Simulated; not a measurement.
Crystal: InCo3N.

```
CELL_PARAMETERS angstrom
3.82710 0.00000 0.00000
0.00000 3.82710 0.00000
0.00000 0.00000 3.82710
ATOMIC_POSITIONS crystal
In 0.00000 0.00000 0.00000
Co 0.00000 0.50000 0.50000
Co 0.50000 0.00000 0.50000
Co 0.50000 0.50000 0.00000
N 0.50000 0.50000 0.50000
```

The cell comes from a database or a generator and needn't be the stable form of this composition.

Base run:

| Quantity | Value |
| --- | --- |
| Program | unnamed code |
| Functional | PBEsol |
| Potentials or basis | built-in PAW |
| Cutoff | 420 eV (not typed: the program's choice for these potentials) |
| k mesh | 5 × 5 × 5 |
| Occupations | fermi-dirac, width 0.05 eV |
| Spin | collinear spin, ferromagnetic start |
| Starting moments | [0.0, 2.0, 2.0, 2.0, 0.0] μB |

Its results: band gap on the k mesh none (metal or under the smearing width); pressure -6.1 GPa.

Q: After a change of settings the same cell gave: band gap on the k mesh none (metal or under the smearing width); pressure -8.5 GPa. Which change was it?
A. functional from PBEsol to BLYP
B. spin from collinear spin, ferromagnetic start to no spin polarisation
C. spin from collinear spin, ferromagnetic start to collinear spin, antiferromagnetic start; moments at the start from [0.0, 2.0, 2.0, 2.0, 0.0] to [0.0, 2.0, -2.0, 2.0, 0.0]
D. spin from collinear spin, ferromagnetic start to collinear spin, ferrimagnetic start; moments at the start from [0.0, 2.0, 2.0, 2.0, 0.0] to [0.0, 2.0, -1.0, 2.0, 0.0]

A: B.

Caveats: the PAW data sets come from PBE, with cores solved anew for the run's functional, which leaves a small shift of forces and pressure.

Cost: 11 timed runs behind this (inputs of 5 atoms) took 2.2 to 28 s of wall time each (median 11 s), on 2 threads of Arm Neoverse V1. For example: PBEsol single point (5 runs), 2.2 to 15 s each; BLYP band structure, 11 s; PBE band structure, 11 s. Launch command: `dft run input.yaml --threads 2 --pin off --max-ram 5632MiB --backend cpu --events-out ev --progress --plain --runs-dir out`. This isn't a like-for-like benchmark. The hosts were shared, and the program was a development build.
